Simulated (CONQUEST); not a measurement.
An input for CONQUEST 1.3 (TlBr):

Conquest_input

```
IO.Title TlBr
IO.Coordinates geometry.in
IO.FractionalAtomicCoords T
IO.Iprint 2
IO.Iprint_init 1
General.NumberOfSpecies 2
General.PseudopotentialType hamann
General.FunctionalType -1007
General.DifferentFunctional T
AtomMove.TypeOfRun static
AtomMove.FullStress T
Grid.GridCutoff 100
DM.SolutionMethod diagon
Diag.MPMesh T
Diag.GammaCentred T
Diag.MPMeshX 3
Diag.MPMeshY 3
Diag.MPMeshZ 2
Diag.kT 0.00183747
minE.SCTolerance 1e-6
SC.MaxIters 75
IO.AtomChargeOutput T
%block ChemicalSpeciesLabel
1 204.380 Tl
2 79.900 Br
%endblock
```

Contents of coords.dat:

```
    8.9315274555     0.0000000000     0.0000000000
    0.0000000000     8.9315274555     0.0000000000
    0.0000000000     0.0000000000    12.6310872602
4
  0.4979265000   0.5005565000   0.4993415000 1 T T T
  0.9979265000   0.0005565000   0.9993415000 1 T T T
  0.4953675000   0.4984295000   0.9992385000 2 T T T
  0.9953675000   0.9984295000   0.4992385000 2 T T T
```

Potentials or basis: PseudoDojo NC LDA, DZP, grid cutoff 100 Ha.

Command:

```sh
$ Conquest
```

Question: What does the program do with it?

Answer: The run stopped without a result. It printed:

Output:

```text
________________________________________________________________________

                                    CONQUEST

                Concurrent Order N QUantum Electronic STructure
    ________________________________________________________________________

     Conquest lead developers:
      D.R.Bowler (UCL, NIMS), T.Miyazaki (NIMS), A.Nakata (NIMS),
      L. Truflandier (U. Bordeaux)
[... 29 lines left out ...]
          self_energy =      0.00000000000000
          lmax_basis, n_orbnl =    2   5
          lmax_projs, n_pjnl =    2   6
          XC functional code =    -1012

WARNING: Functional in input file differs to pseudopotential but proceeding:    -1007   -1012

WARNING: Functional in input file differs to pseudopotential but proceeding:    -1007   -1012

At line 429 of file io_module.f90 (unit = 12)
Fortran runtime error: Cannot open file 'geometry.in': No such file or directory

Error termination. Backtrace:
```

Timing: the LDA-VWN single point behind this lasted 0.58 s of wall time on one thread of Intel Xeon Platinum 8488C (Sapphire Rapids). The host was shared, so the time is rough.
